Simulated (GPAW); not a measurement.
# HoN (Fm-3m) in GPAW: single point with LDA

Aim: the single point of HoN with LDA.

Program: GPAW 26.7.0. These are calculated values, not measurements. Logs are shortened: lines on timing, memory, paths and dates and some standing lists are left out, and cuts for length are marked. The log counts tension as positive stress, the text compression.

## Step 1: The structure

Symmetry: Fm-3m, No. 225, cubic system. Conventional cell: a = 4.870 Å, b = 4.870 Å, c = 4.870 Å, α = 90.00°, β = 90.00°, γ = 90.00°. Around Ho (site symmetry m-3m) lie 6 N at 2.44 Å. N (site symmetry m-3m) is surrounded by 6 Ho at 2.44 Å.

## Step 2: Single point, LDA, collinear spin, ferromagnetic start

File run.py:

```python
from ase.dft.bandgap import bandgap
from ase.io import read, write
from ase.units import GPa
from gpaw import GPAW, PW

atoms = read('HoN.xyz')
atoms.set_initial_magnetic_moments([4.0, 0.0])

calc = GPAW(mode=PW(800),
            xc='LDA',
            kpts={'size': (9, 9, 9), 'gamma': True},
            occupations={'name': 'methfessel-paxton', 'order': 0, 'width': 0.1},
            nbands=27,
            convergence={'density': 1e-05, 'energy': 1e-05},
            maxiter=150,
            txt='gpaw.txt')
atoms.calc = calc
energy = atoms.get_potential_energy()
forces = atoms.get_forces()
stress = atoms.get_stress()
calc.write('gs.gpw')
write('result.traj', atoms)
print(f'Energy: {energy:.6f} eV')
print('Forces (eV/A):')
print(forces.round(4))
print('Stress (GPa):', (stress / GPa).round(3))
print('Moments:', calc.get_magnetic_moments().round(3))
print('Fermi level:', round(calc.get_fermi_level(), 4), 'eV')
print(f'Gap: {bandgap(calc)[0]:.4f} eV, direct: {bandgap(calc, direct=True)[0]:.4f} eV')
```

File HoN.xyz:

```xyz
2
Lattice="0.0000000000 2.4350000000 2.4350000000 2.4350000000 0.0000000000 2.4350000000 2.4350000000 2.4350000000 0.0000000000" Properties=species:S:1:pos:R:3 pbc="T T T"
Ho     0.0000000000      0.0000000000      0.0000000000
N      2.4350000000      2.4350000000      2.4350000000
```

Potentials or basis: the program's PAW data sets (release 1.2.1) made for this functional, pw.

On the command line:

```bash
$ OMP_NUM_THREADS=1 python run.py
```

gpaw.txt:

```text
__  _  _
 | _ |_)|_||  |
 |__||  | ||/\| - 26.7.0

Input parameters:
  mode=PW(ecut=800.0),
  convergence={'density': 1e-05, 'energy': 1e-05},
  kpts=MonkhorstPack(size=(9, 9, 9), gamma=True),
  maxiter=150,
  nbands=27,
  occupations=Occupations(name='methfessel-paxton', order=0, width=0.1),
  xc=XC(name='LDA')

Diagonalizing LCAO Hamiltonian
Converting LCAO to pw mode

               N

       Ho

Atoms  # Å, Bohr magnetons
|   | symbol |        x |        y |        z |    initial magnetic moments |
|---|--------|----------|----------|----------|-----------------------------|
| 0 |     Ho | 0.000000 | 0.000000 | 0.000000 | ( 0.0000,  0.0000,  4.0000) |
| 1 |      N | 2.435000 | 2.435000 | 2.435000 | ( 0.0000,  0.0000,  0.0000) |

Unit cell  # Å
| periodic |        x |        y |        z |  lengths |    angles |
|----------|----------|----------|----------|----------|-----------|
|      yes | 0.000000 | 2.435000 | 2.435000 | 3.443610 | 60.000000 |
|      yes | 2.435000 | 0.000000 | 2.435000 | 3.443610 | 60.000000 |
|      yes | 2.435000 | 2.435000 | 0.000000 | 3.443610 | 60.000000 |

Number of symmetries: 48
Symmetry operations  # r_c * U_cc + t_c -> r_c
|    | kind |            matrix            |
|----|------|------------------------------|
|  0 |  σ   |  1, 0, 0,  1, 0,-1,  1,-1, 0 |
|  1 |  C2  |  1, 0, 0,  1,-1, 0,  1, 0,-1 |
|  2 |  E   |  1, 0, 0,  0, 1, 0,  0, 0, 1 |
|  3 |  σ   |  1, 0, 0,  0, 0, 1,  0, 1, 0 |
|  4 |  C4  |  1, 0,-1,  1, 0, 0,  1,-1, 0 |
|  5 |  S6  |  1, 0,-1,  1,-1, 0,  1, 0, 0 |
|  6 |  σ   |  1, 0,-1,  0, 1,-1,  0, 0,-1 |
|  7 |  C3  |  1, 0,-1,  0, 0,-1,  0, 1,-1 |
|  8 |  S6  |  1,-1, 0,  1, 0, 0,  1, 0,-1 |
|  9 |  C4  |  1,-1, 0,  1, 0,-1,  1, 0, 0 |
| 10 |  C3  |  1,-1, 0,  0,-1, 1,  0,-1, 0 |
| 11 |  σ   |  1,-1, 0,  0,-1, 0,  0,-1, 1 |
| 12 |  σ   |  0, 1, 0,  1, 0, 0,  0, 0, 1 |
| 13 |  C4  |  0, 1, 0,  0, 1,-1, -1, 1, 0 |
| 14 |  C3  |  0, 1, 0,  0, 0, 1,  1, 0, 0 |
| 15 |  S6  |  0, 1, 0, -1, 1, 0,  0, 1,-1 |
| 16 |  C2  |  0, 1,-1,  1, 0,-1,  0, 0,-1 |
| 17 |  σ   |  0, 1,-1,  0, 1, 0, -1, 1, 0 |
| 18 |  S4  |  0, 1,-1,  0, 0,-1,  1, 0,-1 |
| 19 |  C4  |  0, 1,-1, -1, 1, 0,  0, 1, 0 |
| 20 |  C3  |  0, 0, 1,  1, 0, 0,  0, 1, 0 |
| 21 |  σ   |  0, 0, 1,  0, 1, 0,  1, 0, 0 |
| 22 |  S6  |  0, 0, 1,  0,-1, 1, -1, 0, 1 |
| 23 |  C4  |  0, 0, 1, -1, 0, 1,  0,-1, 1 |
| 24 |  S4  |  0, 0,-1,  1, 0,-1,  0, 1,-1 |
| 25 |  C3  |  0, 0,-1,  0, 1,-1,  1, 0,-1 |
| 26 |  C2  |  0, 0,-1,  0,-1, 0, -1, 0, 0 |
| 27 |  S6  |  0, 0,-1, -1, 0, 0,  0,-1, 0 |
| 28 |  S4  |  0,-1, 1,  1,-1, 0,  0,-1, 0 |
| 29 |  C4  |  0,-1, 1,  0, 0, 1, -1, 0, 1 |
| 30 |  C2  |  0,-1, 1,  0,-1, 0,  1,-1, 0 |
| 31 |  σ   |  0,-1, 1, -1, 0, 1,  0, 0, 1 |
| 32 |  C3  |  0,-1, 0,  1,-1, 0,  0,-1, 1 |
| 33 |  S6  |  0,-1, 0,  0, 0,-1, -1, 0, 0 |
| 34 |  S4  |  0,-1, 0,  0,-1, 1,  1,-1, 0 |
| 35 |  C2  |  0,-1, 0, -1, 0, 0,  0, 0,-1 |
| 36 |  C2  | -1, 1, 0,  0, 1, 0,  0, 1,-1 |
| 37 |  S6  | -1, 1, 0,  0, 1,-1,  0, 1, 0 |
[... 124 lines left out ...]
  Backstep threshold: 4.0
  History deletion threshold: 6.0
  Fourier metric: weight=20.0, sigma=0.015

occupation numbers:
  Methfessel-Paxton:
    width: 0.1000  # eV
    order: 0

poisson solver:
  ecut: 6400.0  # eV

xc functional:
  name: None

convergence criteria:
- Maximum integral of absolute [dens]ity change: 1e-05 electrons / valence electron
- Maximum [total energy] change in last 3 cyles: 1e-05 eV / valence electron
- Maximum integral of absolute [eigenst]ate change: 4e-08 eV^2 / valence electron
maximum number of iterations: 150

SCF iterations
|iter     | |      energy | eigst |  dens |  magmom |
|---------|-|-------------|-------|-------|---------|
|iter:   1| |  -17.973350 | -0.32 |       |  +3.8411|
|iter:   2| |  -17.497136 | -2.38 | -0.98 |  +3.8295|
|iter:   3| |  -16.975444 | -2.64 | -0.98 |  +3.8597|
|iter:   4| |  -16.627951 | -2.17 | -1.13 |  +3.8931|
|iter:   5| |  -16.615728 | -3.03 | -1.35 |  +3.9202|
|iter:   6| |  -16.620631 | -3.00 | -1.50 |  +3.9537|
|iter:   7| |  -16.625289 | -3.85 | -1.77 |  +3.9757|
|iter:   8| |  -16.624752 | -4.82 | -2.34 |  +3.9787|
|iter:   9| |  -16.625045 | -5.06 | -2.66 |  +3.9905|
|iter:  10| |  -16.624992 | -6.26 | -2.94 |  +3.9925|
|iter:  11| |  -16.625091c| -6.80 | -3.38 |  +3.9921|
|iter:  12| |  -16.624987c| -7.31 | -3.80 |  +3.9916|
|iter:  13| |  -16.625058c| -8.22c| -4.01 |  +3.9916|
|iter:  14| |  -16.625052c| -8.31c| -4.68 |  +3.9916|
|iter:  15| |  -16.625054c| -7.77c| -4.93 |  +3.9915|
|iter:  16| |  -16.625054c| -9.23c| -5.71c|  +3.9915|

Converged in 16 steps
Energy contributions relative to reference atoms: (reference = -344558.010117)

Energy contributions:
  Kinetic:         -80.742791
  Coulomb:          71.061035
  Zero:              1.635915
  External:          0.000000
  Xc:               -8.526218
  Entropy:          -0.105989
  Spinorbit:         0.000000
  ----------------------------
  Free energy:     -16.678049
  Extrapolated:    -16.625054

dipole moment: (-25.012160, -25.012160, -25.012160)  # |e|*Ang

Total magnetic moment: (0.000000, 0.000000, 3.991524)

Local magnetic moments
|        x |        y |        z |
|----------|----------|----------|
| 0.000000 | 0.000000 | 3.799228 |  # Ho   0
| 0.000000 | 0.000000 | 0.061553 |  # N    1

Fermi level: 9.878
Eigenvalues  # (at kpt = [0.000, 0.000, 0.000])
| band index |      eig [eV] | occ [0-1] |      eig [eV] | occ [0-1] |
|------------|---------------|-----------|---------------|-----------|
|          0 |       -37.443 |     1.000 |       -35.877 |     1.000 |
|        ... |               |           |               |           |
|          3 |       -11.832 |     1.000 |       -10.677 |     1.000 |
|          4 |        -3.399 |     1.000 |        -3.157 |     1.000 |
|          5 |         6.590 |     1.000 |         8.659 |     1.000 |
|          6 |         6.590 |     1.000 |         8.659 |     1.000 |
|          7 |         6.590 |     1.000 |         8.659 |     1.000 |
|          8 |         7.018 |     1.000 |         9.680 |     0.997 |
|          9 |         7.110 |     1.000 |         9.982 |     0.072 |
|         10 |         7.110 |     1.000 |         9.982 |     0.072 |
|         11 |         7.110 |     1.000 |         9.982 |     0.072 |
|         12 |        10.010 |     0.031 |        11.139 |     0.000 |
|         13 |        10.010 |     0.031 |        11.139 |     0.000 |
|         14 |        10.010 |     0.031 |        11.139 |     0.000 |
|         15 |        13.099 |     0.000 |        13.422 |     0.000 |
|         16 |        13.099 |     0.000 |        13.422 |     0.000 |
|         17 |        13.099 |     0.000 |        13.422 |     0.000 |
|        ... |               |           |               |           |
|         26 |        35.134 |     0.000 |        35.531 |     0.000 |

No gap
No difference between direct/indirect transitions

Forces  # eV/Ang
|       x |        y |       z |
|---------|----------|---------|
| 0.00000 |  0.00000 | 0.00000 |  # Ho   0
| 0.00000 | -0.00000 | 0.00000 |  # N    1

Stress tensor  # eV/Ang^3
|         x |         y |         z |
|-----------|-----------|-----------|
|  0.069252 |  0.000000 | -0.000000 |
|  0.000000 |  0.069252 | -0.000000 |
| -0.000000 | -0.000000 |  0.069252 |

# Writing to gs.gpw (mode='')
```

stdout:

```text
Energy: -16.625054 eV
Forces (eV/A):
[[ 0.  0.  0.]
 [ 0. -0.  0.]]
Stress (GPa): [11.095 11.095 11.095 -0.    -0.     0.   ]
Moments: [3.799 0.062]
Fermi level: 9.8783 eV
Gap: 0.0000 eV, direct: 0.0000 eV
```

It took 83 s on 1 thread of Arm Neoverse V2, shared host; peak memory 0.23 GiB.

What came out:

| Item | Value |
| --- | --- |
| Free energy | -16.6780 eV |
| Pressure | -11.1 GPa |
| Band gap on the k mesh | none (metal or under the smearing width) |
| Net moment | 3.99 μB per cell |
| Site moments | Ho +3.80; N +0.06 μB |

Caveat: one-centre terms of the f shell are cut off; the magnetic or orbital state may not be the lowest; spin-orbit coupling is left out, which moves the levels of the heavy elements; without U or exact exchange the f levels are misplaced, which can close gaps and shift moments and volumes. With open d or f shells a metallic result of LDA can be an artefact of self-interaction; +U or a hybrid may open a gap.
